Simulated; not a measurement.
Structure: Sr2ZrO4 (I4/mmm) from a database structure, at its r2SCAN minimum. It is tetragonal, I4/mmm (No. 139); conventional cell a = 4.121 Å, c = 12.752 Å, 15.47 Å³ an atom. Around Sr lie 9 O at 2.39–2.92 Å; around Zr lie 6 O at 2.06–2.11 Å; around O lie 1 Zr at 2.11 Å and 5 Sr at 2.39–2.92 Å; around O lie 2 Zr at 2.06 Å and 4 Sr at 2.79 Å.

```
CELL_PARAMETERS angstrom
-2.06027 2.06027 6.37599
2.06027 -2.06027 6.37599
2.06027 2.06027 -6.37599
ATOMIC_POSITIONS crystal
Sr 0.35284 0.35284 0.00000
Sr 0.64716 0.64716 0.00000
Zr 0.00000 0.00000 0.00000
O 0.16527 0.16527 0.00000
O 0.83473 0.83473 0.00000
O 0.50000 0.00000 0.50000
O 0.00000 0.50000 0.50000
```

4 runs of the program on this cell differ in the functional (and in the settings that go with it). Levels are in eV from each run's valence top; v1 is the last filled band, c1 the first empty one.

Run A, mean stress -0.9 GPa (compression positive):

| point | v4 | v3 | v2 | v1 | c1 | c2 |
| --- | --- | --- | --- | --- | --- | --- |
| Γ | -0.97 | -0.29 | -0.29 | -0.22 | 5.49 | 6.06 |
| X | -0.68 | -0.64 | -0.53 | 0.00 | 7.88 | 7.90 |
| P | -0.64 | -0.53 | -0.23 | -0.23 | 7.87 | 7.87 |
| N | -1.40 | -0.64 | -0.49 | -0.36 | 7.07 | 8.00 |
| M | -1.03 | -0.84 | -0.50 | -0.50 | 5.52 | 6.58 |
| S | -1.42 | -0.64 | -0.63 | -0.30 | 7.12 | 8.14 |

Run B, mean stress +2.4 GPa (compression positive):

| point | v4 | v3 | v2 | v1 | c1 | c2 |
| --- | --- | --- | --- | --- | --- | --- |
| Γ | -0.81 | -0.26 | -0.26 | -0.12 | 3.25 | 3.90 |
| X | -0.59 | -0.52 | -0.47 | 0.00 | 5.54 | 5.59 |
| P | -0.48 | -0.47 | -0.22 | -0.22 | 5.55 | 5.55 |
| N | -1.32 | -0.53 | -0.36 | -0.33 | 4.74 | 5.65 |
| M | -0.98 | -0.70 | -0.42 | -0.42 | 3.29 | 4.37 |
| S | -1.34 | -0.54 | -0.51 | -0.26 | 4.79 | 5.71 |

Run C, mean stress 0.0 GPa (compression positive):

| point | v4 | v3 | v2 | v1 | c1 | c2 |
| --- | --- | --- | --- | --- | --- | --- |
| Γ | -0.86 | -0.27 | -0.27 | -0.13 | 3.77 | 4.51 |
| X | -0.60 | -0.52 | -0.49 | 0.00 | 6.06 | 6.18 |
| P | -0.49 | -0.49 | -0.22 | -0.22 | 6.09 | 6.09 |
| N | -1.31 | -0.56 | -0.37 | -0.33 | 5.25 | 6.17 |
| M | -0.98 | -0.69 | -0.44 | -0.44 | 3.81 | 4.85 |
| S | -1.33 | -0.56 | -0.51 | -0.27 | 5.30 | 6.24 |

Run D, mean stress -0.9 GPa (compression positive):

| point | v4 | v3 | v2 | v1 | c1 | c2 |
| --- | --- | --- | --- | --- | --- | --- |
| Γ | -0.98 | -0.30 | -0.30 | -0.22 | 4.73 | 5.34 |
| X | -0.67 | -0.63 | -0.52 | 0.00 | 7.11 | 7.15 |
| P | -0.63 | -0.52 | -0.23 | -0.23 | 7.11 | 7.11 |
| N | -1.38 | -0.63 | -0.48 | -0.35 | 6.30 | 7.24 |
| M | -1.02 | -0.83 | -0.51 | -0.51 | 4.77 | 5.84 |
| S | -1.40 | -0.64 | -0.63 | -0.30 | 6.35 | 7.38 |

Task: Match the runs to PBE, r2SCAN, HSE06, PBE0.

Result: A is PBE0, B is PBE, C is r2SCAN, D is HSE06. In order of the gap: PBE 3.25, r2SCAN 3.77, HSE06 4.73, PBE0 5.49 eV. The stress vanishes for r2SCAN, which relaxed the cell.

No spin polarisation and no zero-point or thermal motion.

The program warns that its thresholds are loose for a hybrid's stress.

Wall-clock times with 7 atoms in the input: PBE band structure, 5.4 s; r2SCAN single point, 8 s; PBE relaxation, 20 s; r2SCAN relaxation, 37 s; HSE06 single point, 3.5 min; PBE0 single point, 3.5 min. They ran on 4 threads of Arm Neoverse V2. Launch command: `dft run input.yaml --threads 4 --pin off --max-ram 6451MiB --backend cpu --events-out ev --progress --plain --runs-dir out`. The times give a sense of scale, and aren't a controlled comparison. The hosts were shared, and the program was a development build.
